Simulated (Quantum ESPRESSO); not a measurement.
Si:

```
CELL_PARAMETERS angstrom
0.00000 2.72185 2.72185
2.72185 0.00000 2.72185
2.72185 2.72185 0.00000
ATOMIC_POSITIONS crystal
Si 0.50000 0.50000 0.50000
Si 0.75000 0.75000 0.75000
```

```yaml
Program: Quantum ESPRESSO 7.5
Task: single point
Functional: PBE
Potentials_or_basis: SSSP 1.3 efficiency PBE
Cutoff: 748 eV
Density_cutoff: 5987 eV
k_mesh: 8 × 8 × 8
Occupations: fermi-dirac, width 0.05 eV
Spin: no spin polarisation
```

On this cell: pressure 1.3 GPa; largest force zero by symmetry; band gap on the k mesh 0.63 eV, indirect (least direct gap 2.56 eV).

The same run follows on a disturbed copy (atoms moved at random, drawn with an rms of 0.05 Å):

```
Si
1.0
     0.00000    2.72185    2.72185
     2.72185    0.00000    2.72185
     2.72185    2.72185    0.00000
Si
2
Cartesian
  2.7015 2.7558 2.7182
  4.0713 4.0494 4.0713
```

Question: What does the disturbed cell give?

Answer: The energy moves by +15.7 meV/atom; pressure 1.5 GPa; largest force 0.907 eV/Å; band gap on the k mesh 0.23 eV, indirect (least direct gap 2.03 eV).

Forces in eV/Å, atoms in the order of the input:
```
Si   0.100 -0.897 -0.084
Si  -0.100  0.897  0.084
```

Stress tensor (GPa, compression positive):
```
 1.55  0.25  2.60
 0.25  1.27 -0.30
 2.60 -0.30  1.55
```

A k mesh can miss the band edges.

Timing: of two timed runs behind this (PBE single point; inputs of 2 atoms), the shorter took 11 s of wall time and the longer 58 s, on one thread of Arm Neoverse V2. Launch command of the longer: `OMP_NUM_THREADS=1 pw.x -in pw.in > pw.out`. The hosts were shared with other jobs.
